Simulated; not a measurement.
**TiPbO3: stiffness from a series of strains**

```
CELL_PARAMETERS angstrom
3.89920 0.00000 0.00000
0.00000 3.89920 0.00000
0.00000 0.00000 4.14990
ATOMIC_POSITIONS crystal
Ti 0.50000 0.50000 0.53820
Pb 0.00000 0.00000 0.00000
O 0.50000 0.50000 0.11300
O 0.50000 0.00000 0.61500
O 0.00000 0.50000 0.61500
```

Atoms are numbered in the order listed.

The geometry is COD entry 2107521, unchecked; take it as a test cell.

Spin–orbit coupling is left out, though it moves levels of the heavy atoms by tenths of an eV or more.

Theory: DFT, PBE, all-electron LAPW, scalar-relativistic.

Numerical set-up: a Γ-centred 9×9×8 k mesh, Fermi–Dirac smearing of 0.03 eV, basis error target 0.5 meV/atom, no spin polarisation.

The strain is applied along the Cartesian axes of the cell as listed (the other components stay zero). Fractional coordinates are held (clamped ions).

σ is the change of stress from the unstrained cell, whose pressure is 5.24 GPa (positive in compression); in σ tension is positive, so slopes are stress–strain coefficients at that pressure.

Only quantities that a quadratic follows smoothly over the whole series are listed; rougher ones are left out.

```tsv
εzz	σzz (GPa)	σxx (GPa)
-0.0300	-10.38	-4.04
-0.0200	-6.59	-2.63
-0.0100	-3.14	-1.29
0.0000	0.00	0.00
0.0100	2.86	1.23
0.0300	7.81	3.52
```

**Question.** Fit the series and read off the stiffness at zero strain.

**Answer.** Least-squares fits y = p0 + p1 x + p2 x² to the rows give σzz (GPa): p1 = 303, p2 = -1400; σxx (GPa): p1 = 126, p2 = -290. So C33 = 303 GPa and C13 = 126 GPa, for these axes.

**Question.** One run, at εzz = 0.0200, is withheld. Predict its row.

**Answer.** The fits give 5.49, 2.40; the run gave 5.45, 2.40.

Time and hardware: 7 timed runs behind this (inputs of 5 atoms) took 2.4 to 6.1 min of wall time each (median 3.2 min), on 2 threads of various Arm Neoverse and Intel Xeon processors. Launch command: `dft run input.yaml --threads 2 --pin off --max-ram 8192MiB --backend cpu --events-out ev --progress --plain --runs-dir out`. The hosts were shared, so the times are rough. The program was a development build.
